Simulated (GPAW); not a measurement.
Ta2Se:

```
CELL_PARAMETERS angstrom
3.37500 0.00000 0.00000
0.00000 3.37500 0.00000
0.00000 0.00000 9.83200
ATOMIC_POSITIONS crystal
Ta 0.00000 0.50000 0.92240
Ta 0.50000 0.00000 0.07760
Ta 0.00000 0.50000 0.24470
Ta 0.50000 0.00000 0.75530
Se 0.00000 0.50000 0.63350
Se 0.50000 0.00000 0.36650
```

| Property | Result |
| --- | --- |
| Program | GPAW 26.7.0 |
| Task | relaxation of cell and atoms |
| Functional | PBEsol |
| Dispersion | D4 |
| Potentials or basis | PAW data sets generated in the run's folder for this functional |
| Cutoff | 600 eV |
| Basis | pw |
| k mesh | 5 × 5 × 2 |
| Occupations | fermi-dirac, width 0.05 eV |
| Spin | no spin polarisation |

At the start: pressure -4.4 GPa; volume 18.67 Å³/atom.

**Question.** How do energy, volume and symmetry change on relaxing?

**Answer.** Over 16 steps the energy falls by 7.6 meV/atom and the volume is 18.01 Å³/atom (-3.5 %); space group P4/nmm (No. 129, to 0.05 Å).

The path:
| step | energy change (eV) | largest force (eV/Å) | pressure (GPa) | volume (Å³) |
| --- | --- | --- | --- | --- |
| 1 | 0.0000 | 0.1900 | -4.44 | 111.99 |
| 2 | -0.0123 | 0.1391 | -3.75 | 111.58 |
| 3 | -0.0391 | 0.1065 | -0.16 | 109.56 |
| 4 | -0.0394 | 0.0913 | -0.23 | 109.58 |
| 5 | -0.0406 | 0.0681 | -0.29 | 109.44 |
| 6 | -0.0410 | 0.0850 | -0.18 | 109.29 |
| 7 | -0.0416 | 0.0916 | 0.03 | 109.00 |
| 8 | -0.0422 | 0.0711 | 0.14 | 108.76 |
| 9 | -0.0429 | 0.0430 | 0.16 | 108.55 |
| 10 | -0.0435 | 0.0548 | 0.08 | 108.46 |
| 11 | -0.0441 | 0.0579 | -0.03 | 108.40 |
| 12 | -0.0447 | 0.0702 | -0.09 | 108.32 |
| 13 | -0.0452 | 0.0558 | -0.08 | 108.21 |
| 14 | -0.0456 | 0.0520 | -0.01 | 108.10 |
| 15 | -0.0457 | 0.0371 | 0.04 | 108.04 |
| 16 | -0.0458 | 0.0138 | 0.04 | 108.04 |

Final structure:
```
CELL_PARAMETERS angstrom
3.34895 0.00000 0.00000
0.00000 3.34895 0.00000
0.00000 0.00000 9.63307
ATOMIC_POSITIONS crystal
Ta 0.00000 0.50000 0.92221
Ta 0.50000 0.00000 0.07779
Ta 0.00000 0.50000 0.24792
Ta 0.50000 0.00000 0.75208
Se 0.00000 0.50000 0.62956
Se 0.50000 0.00000 0.37044
```

Caveat: the k mesh is coarse (spacing up to 0.37 Å⁻¹), so the values aren't converged; the real-space grid changes only in steps as the cell moves; pairwise dispersion overbinds metals, which lowers pressure and volume.

Time and hardware: the PBEsol+D4 cell relaxation behind this (6 atoms in its input) took 11 min (wall time) on one thread of Arm Neoverse V1. The host was shared with other jobs, which can slow a run.
